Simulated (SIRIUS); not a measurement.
Input of a SIRIUS 7.12.0 run:

sirius.json

```json
{
  "control": {
    "processing_unit": "cpu",
    "verbosity": 2,
    "num_bands_to_print": 58,
    "print_forces": true,
    "print_stress": true
  },
  "parameters": {
    "electronic_structure_method": "pseudopotential",
    "xc_functionals": ["XC_GGA_X_PBE", "XC_GGA_C_PBE"],
    "gk_cutoff": 9.2,
    "pw_cutoff": 18.4,
    "ngridk": [7, 7, 6],
    "shiftk": [0, 0, 0],
    "smearing": "fermi_dirac",
    "smearing_width": 0.0018374661,
    "num_bands": 58,
    "num_mag_dims": 0,
    "num_dft_iter": 100,
    "energy_tol": 1e-08,
    "density_tol": 1e-06
  },
  "iterative_solver": {
    "type": "davidson",
    "min_tolerance": 1e-10
  },
  "mixer": {
    "type": "anderson",
    "beta": 0.7,
    "max_history": 8
  },
  "settings": {
    "tol_ne": 1e-10,
    "pseudo_grid_cutoff": 6.5
  },
  "unit_cell": {
    "lattice_vectors": [
      [0.44629330408, 0.242240071927, 0.861476659165],
      [-0.49116909669, 0.275081769013, 0.875894829391],
      [0.006003850086, -0.578460555707, 0.888324810923]
    ],
    "lattice_vectors_scale": 9.8147032476,
    "atom_coordinate_units": "lattice",
    "atom_types": ["Ga", "O"],
    "atom_files": {
      "Ga": "Ga.json",
      "O": "O.json"
    },
    "atoms": {
      "Ga": [
        [0.350241, 0.370192, 0.348137],
        [0.14254, 0.144135, 0.142589],
        [0.65881, 0.641117, 0.644144],
        [0.864853, 0.842172, 0.864093]
      ],
      "O": [
        [0.548934, 0.955441, 0.248715],
        [0.258848, 0.546539, 0.943273],
        [0.932096, 0.256426, 0.547128],
        [0.454928, 0.04504, 0.749261],
        [0.76178, 0.433308, 0.048734],
        [0.054374, 0.741408, 0.447609]
      ]
    }
  }
}
```

Potentials or basis: PseudoDojo 0.4.1 PBE standard (scalar relativistic).

Launch:

```sh
$ upf_to_json Ga.upf
$ upf_to_json O.upf
$ OMP_NUM_THREADS=4 sirius.scf --input=sirius.json --output=out.json --task=0
```

Predict the band gap on the k mesh.

2.67 eV.

Predict the largest force.

2.240 eV/Å.

What does it give for the pressure?

12.9 GPa.

Stress tensor (GPa, compression positive):
```
22.16 10.34  3.45
10.34  9.56  5.63
 3.45  5.63  7.04
```

Caveat: an odd mesh through Γ misses points on the zone boundary, where band edges often lie.

The PBE single point behind this (10 atoms in its input) took 19 min on 4 threads of Intel Xeon Platinum 8259CL (Skylake/Cascade Lake). The host was shared with other jobs.
